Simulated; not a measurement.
BiBrO:

```
Bi Br O
1.0
     3.91600    0.00000    0.00000
     0.00000    3.91600    0.00000
     0.00000    0.00000    8.07700
Bi Br O
2 2 2
Direct
  0.50000 0.00000 0.84600
  0.00000 0.50000 0.15400
  0.50000 0.00000 0.34700
  0.00000 0.50000 0.65300
  0.50000 0.50000 0.00000
  0.00000 0.00000 0.00000
```

Base run:

| Property | Result |
| --- | --- |
| Program | unnamed code |
| Functional | LDA |
| Potentials or basis | built-in PAW |
| Cutoff | 420 eV |
| Density cutoff | 1680 eV |
| k mesh | 7 × 7 × 4 |
| Occupations | fermi-dirac, width 0.05 eV |
| Spin | no spin polarisation |

Its results: band gap on the k mesh 2.05 eV, indirect (least direct gap 2.21 eV); pressure -2.6 GPa; largest force 0.192 eV/Å.

Problem. After a change of settings the same cell gave: band gap on the k mesh 2.56 eV, indirect (least direct gap 2.76 eV); pressure 1.5 GPa; largest force 0.090 eV/Å. Which change was it?
A. functional from LDA to PBEsol
B. k mesh from 7 × 7 × 4 to 5 × 5 × 3; spin from no spin polarisation to spin-orbit coupling, no magnetisation; potential files from those of the base run to others of the same set
C. functional from LDA to PBEsol; spin from no spin polarisation to spin-orbit coupling, no magnetisation; potential files from those of the base run to others of the same set
D. functional from LDA to r2SCAN; cutoff from 420 eV to 500 eV; density cutoff from 1680 eV to 2000 eV

Solution. D.

r2SCAN gives the wider gap, since meta-GGAs in the generalised Kohn-Sham scheme recover part of the derivative discontinuity.

Caveats: spin-orbit coupling is left out, which as a rule narrows the gap of such compounds by several tenths of an eV; the PAW data sets come from PBE, with cores solved anew for the run's functional, which leaves a small shift of forces and pressure.

Not every run made on this cell is shown here.

Run times: 8 timed runs behind this (inputs of 6 atoms) took 6.4 s to 3.8 min of wall time each (median 41 s), on 2 threads of various AMD EPYC, Arm Neoverse and Intel Xeon processors, plus one NVIDIA H100 GPU for 2 of the runs. Of these: PBEsol band structure, 8.6 s on 2 threads; LDA band structure, 19 s on 2 threads; PBEsol band structure with spin-orbit coupling, 57 s on 2 threads; LDA band structure with spin-orbit coupling, 3.8 min on 2 threads. The times give a sense of scale, and aren't a controlled comparison. The hosts were shared, so the times are rough. The program was a development build.
